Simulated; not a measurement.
# BaO: short molecular dynamics at 200 K

Computed with DFT PBE, scalar-relativistic, plane waves, PAW. Settings: plane waves to 420 eV, k-mesh 2×2×2 (shifted by 0.5, 0.5, 0.5 steps), Fermi–Dirac smearing 0.02 eV. The mesh is coarse. Spin–orbit coupling is left out, which matters for the heavy elements here. No spin polarisation.

16 atoms, starting at 1.00 times the perfect crystal's volume (space group P6_3/mmc, not the usual structure, the cell as given, not relaxed at this level); constant energy, velocities drawn at 200 K, fixed cell; 27 steps of 8 fs. The run is short and not equilibrated. The time step is too long for these atoms, so the motion is inaccurate.

First frame:

```
Ba O
1.0
     3.81863   -6.61407    0.00000
     7.63727    0.00000    0.00000
     1.90932   -3.30703    6.65420
Ba O
8 8
Cartesian
  1.9093 -1.1023 1.6635
  3.8186 -4.4094 1.6635
  5.7280 -1.1023 1.6635
  7.6373 -4.4094 1.6635
  7.6373 -8.8188 4.9906
  5.7280 -5.5117 4.9906
  11.4559 -8.8188 4.9906
  9.5466 -5.5117 4.9906
  1.9093 -3.3070 3.3271
  3.8186 -6.6141 3.3271
  5.7280 -3.3070 3.3271
  7.6373 -6.6141 3.3271
  1.9093 -3.3070 0.0000
  0.0000 0.0000 0.0000
  5.7280 -3.3070 0.0000
  3.8186 0.0000 0.0000
```

* Mean temperature over the second half: 105 K
* Mean pressure over the second half (kinetic part included): 0.1 GPa
* Mean potential energy above the perfect crystal (as given, at volume ratio 1; its own run had another smearing, without effect beside its gap): 12 meV/atom
* Drift of the conserved energy over the run: 0.17 meV/atom
* Mean-square drift of Ba from first to last step (mean shift of all atoms removed): 0.00 Å²
* Mean-square drift of O from first to last step (mean shift of all atoms removed): 0.01 Å²

Along the run (potential energy from its first value; pressure with the kinetic part):

| t (fs) | T (K) | ΔE_pot (meV/atom) | P (GPa) |
| --- | --- | --- | --- |
| 0.0 | 200 | 0.0 | -0.2 |
| 8.0 | 186 | 1.8 | -0.2 |
| 16.0 | 154 | 5.8 | -0.1 |
| 24.0 | 124 | 9.6 | 0.0 |
| 32.0 | 104 | 11.9 | 0.1 |
| 40.0 | 90 | 13.5 | 0.2 |
| 48.0 | 74 | 15.5 | 0.3 |
| 56.0 | 57 | 17.6 | 0.3 |
| 64.0 | 49 | 18.6 | 0.3 |
| 72.0 | 55 | 17.9 | 0.3 |
| 80.0 | 68 | 16.2 | 0.2 |
| 88.0 | 78 | 14.9 | 0.2 |
| 96.0 | 83 | 14.5 | 0.1 |
| 104.0 | 85 | 14.2 | 0.1 |
| 112.0 | 90 | 13.5 | 0.0 |
| 120.0 | 94 | 13.0 | 0.0 |
| 128.0 | 92 | 13.3 | 0.1 |
| 136.0 | 84 | 14.3 | 0.1 |
| 144.0 | 79 | 14.9 | 0.1 |
| 152.0 | 83 | 14.5 | 0.1 |
| 160.0 | 91 | 13.4 | 0.1 |
| 168.0 | 98 | 12.6 | 0.1 |
| 176.0 | 101 | 12.2 | 0.1 |
| 184.0 | 107 | 11.6 | 0.1 |
| 192.0 | 119 | 10.1 | 0.1 |
| 200.0 | 134 | 8.2 | 0.1 |
| 208.0 | 146 | 6.7 | 0.1 |
| 216.0 | 151 | 6.1 | 0.1 |

Cost: 1 run of about 4.2 core-minutes (earlier runs that led there not counted), on Arm Neoverse V2 (shared hosts).